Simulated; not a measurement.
Runs of the program on TePtSe. The structure is trigonal, space group P3m1 (No. 156). Conventional cell: a = 3.908 Å, b = 3.908 Å, c = 5.342 Å, α = 90.00°, β = 90.00°, γ = 120.00°. Pt (site symmetry 3m) is surrounded by 3 Se at 2.59 Å and 3 Te at 2.65 Å. Te (site symmetry 3m) is surrounded by 3 Pt at 2.65 Å. Around Se (site symmetry 3m) lie 3 Pt at 2.59 Å. The cell comes from a database or a generator and needn't be the stable form of this composition.

```tsv
level	cell	target pressure (GPa)	gap on the mesh (eV)	pressure (GPa)	relaxed volume (Å³/atom)
LDA	relaxed to 5 GPa	5	none	5.0	-
LDA	relaxed	-	none	0.0	(a)
LDA	relaxed to 30 GPa	30	none	30.0	-
LDA	relaxed to 10 GPa	10	none	10.0	-
PBE	relaxed	-	none	0.0	23.58
LDA	relaxed to 20 GPa	20	none	20.0	-
```

Alike in all rows: task relaxation of cell and atoms; potentials or basis built-in PAW; no spin polarisation; k mesh 8 × 8 × 5; cutoff (eV) 420; smearing fermi-dirac 0.05 eV.

Q: Fill in the values left out.

A: (a) 21.33.

Caveats: the plane-wave basis is chosen anew once the cell has moved, so the energies of steps on either side of that aren't comparable; the PAW data sets come from PBE, with cores solved anew for the run's functional, which leaves a small shift of forces and pressure (some runs); the volume moved by over 15 % (some runs).

A k mesh can miss the band edges, and the runs leave out spin-orbit coupling on Pt, Se, Te.

A gap of «none» marks a metal or a gap under the smearing width.

Wall-clock times with 3 atoms in the input: PBE cell relaxation, 33 s; LDA cell relaxation (5 runs), 25 to 34 s each. They ran on 2 threads of AMD EPYC 7R43 (Zen 3). Launch command: `dft run input.yaml --threads 2 --pin off --max-ram 5632MiB --backend cpu --events-out ev --progress --plain --runs-dir out`. The times give a sense of scale, and aren't a controlled comparison. The hosts were shared, so the times are rough. The program was a development build.
